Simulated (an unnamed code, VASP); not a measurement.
**AlN: VASP beside the unnamed code**

```
CELL_PARAMETERS angstrom
0.00000 2.18399 2.18399
2.18399 0.00000 2.18399
2.18399 2.18399 0.00000
ATOMIC_POSITIONS crystal
Al 0.00000 0.00000 0.00000
N 0.25000 0.25000 0.25000
```

Alike in both runs: task relaxation of cell and atoms; functional PBEsol; k mesh 18 × 18 × 18; occupations fermi-dirac, width 0.05 eV; no spin polarisation.

```csv
,VASP,unnamed code
version,VASP 6.6.1,unnamed code
potentials or method,"VASP PAW PBE potentials, release 64 (Al, N)","PAW with the unnamed code's default frozen-core files, scalar-relativistic"
plane-wave cutoff (eV),600,420
valence electrons in the cell,8,8
```

|  | VASP | unnamed code | unnamed code less VASP |
| --- | --- | --- | --- |
| relaxed volume (Å³/atom) | 10.48 | 10.48 | +0.006 |
| relaxed cell length with the largest relative difference (Å) | 3.095 | 3.095 | +0.0005 |

Caveats: the PAW data sets were made with another functional, which shifts forces and pressure a little (VASP). A k mesh can miss the band edges.

Cost of the runs:

|  | VASP | unnamed code |
| --- | --- | --- |
| wall time | not given | 13 s |
| run on | 1 core | 1 thread |
| processor | AMD EPYC 7R43 (Zen 3) | AMD EPYC 7R43 (Zen 3) |
| launch command | `mpirun -np 1 vasp_std > vasp.out` | `dft run input.yaml --threads 1 --pin off --max-ram 2560MiB --backend cpu --events-out ev --progress --plain --runs-dir out` |

Each time is that of a single run on a shared host, so it is rough. The unnamed code's time covers its whole relaxation, of 4 steps. The unnamed code was a development build. These times show the scale of the cost.
